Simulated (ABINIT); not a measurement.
Set up this calculation in ABINIT 10.8.3 (patched build), as the native input.

* Task: band structure
* Functional: PBEsol
* Potentials or basis: JTH PAW PBE v2.0
* Cutoff: 599 eV
* k mesh: 7 × 7 × 7
* Occupations: fermi-dirac, width 0.05 eV
* Spin: no spin polarisation
* Fine-grid cutoff: 1197.3 eV

Crystal: Sn2Ir.

```xyz
3
Lattice="0.0000 3.1690 3.1690 3.1690 0.0000 3.1690 3.1690 3.1690 0.0000" Properties=species:S:1:pos:R:3 pbc="T T T"
Ir    0.0000    0.0000    0.0000
Sn    4.7535    4.7535    4.7535
Sn    1.5845    1.5845    1.5845
```

These files were run (other wordings do the same):

run.abi

```
# Datasets: ground state, then fixed potential
ndtset 2

# Pseudopotentials
pp_dirpath "./"
pseudos "Ir.GGA_PBE-JTH.xml, Sn.GGA_PBE-JTH.xml"

# Structure
acell 4.4816427792 4.4816427792 4.4816427792 Angstrom
rprim
     0.0000000000     0.7071067812     0.7071067812
     0.7071067812     0.0000000000     0.7071067812
     0.7071067812     0.7071067812     0.0000000000
ntypat 2
znucl 77 50
natom 3
typat 1 2 2
xred
     0.0000000000     0.0000000000     0.0000000000
     0.7500000000     0.7500000000     0.7500000000
     0.2500000000     0.2500000000     0.2500000000

# Plane-wave basis
ecut 22.0
pawecutdg 44.0
pawxcdev 0

# Exchange and correlation
ixc -116133

# Bands and occupations
occopt 3
tsmear 0.05 eV

# SCF cycle
nstep 100

# Output
iomode 3
prtwf 0
prteig 0
prtebands 0
enunit 1
prtden1 1

# Dataset 1
kptopt1 1
ngkpt1 7 7 7
nshiftk1 1
shiftk1 0.0 0.0 0.0
nband1 26
tolvrs1 1.0e-9

# Dataset 2: bands along G-X-W-K-G-L-U-W-L-K
iscf2 -2
getden2 1
nband2 32
nbdbuf2 4
tolwfr2 1.0e-11
kptopt2 -9
ndivsm2 5
prteig2 1
prtvol2 -3
kptbounds2
     0.0000000000     0.0000000000     0.0000000000
     0.5000000000     0.0000000000     0.5000000000
     0.5000000000     0.2500000000     0.7500000000
     0.3750000000     0.3750000000     0.7500000000
     0.0000000000     0.0000000000     0.0000000000
     0.5000000000     0.5000000000     0.5000000000
     0.6250000000     0.2500000000     0.6250000000
     0.5000000000     0.2500000000     0.7500000000
     0.5000000000     0.5000000000     0.5000000000
     0.3750000000     0.3750000000     0.7500000000
```

Potentials or basis: JTH PAW PBE v2.0.

Run with:

```sh
$ abinit run.abi > log 2>&1
```

Results of the run:

```yaml
Pressure: 0.3 GPa
Band_gap_on_the_k_mesh: none (metal or under the smearing width)
Valence_electrons_inside_the_program's_atomic_spheres: Ir 13.63; Sn 12.00
```

Caveat: the PAW data sets were made with another functional, which shifts forces and pressure a little; spin-orbit coupling is left out, which moves the levels of the heavy elements.

Run time: 2.9 min on 1 thread of Arm Neoverse V2 (shared host), peak memory 0.21 GiB.
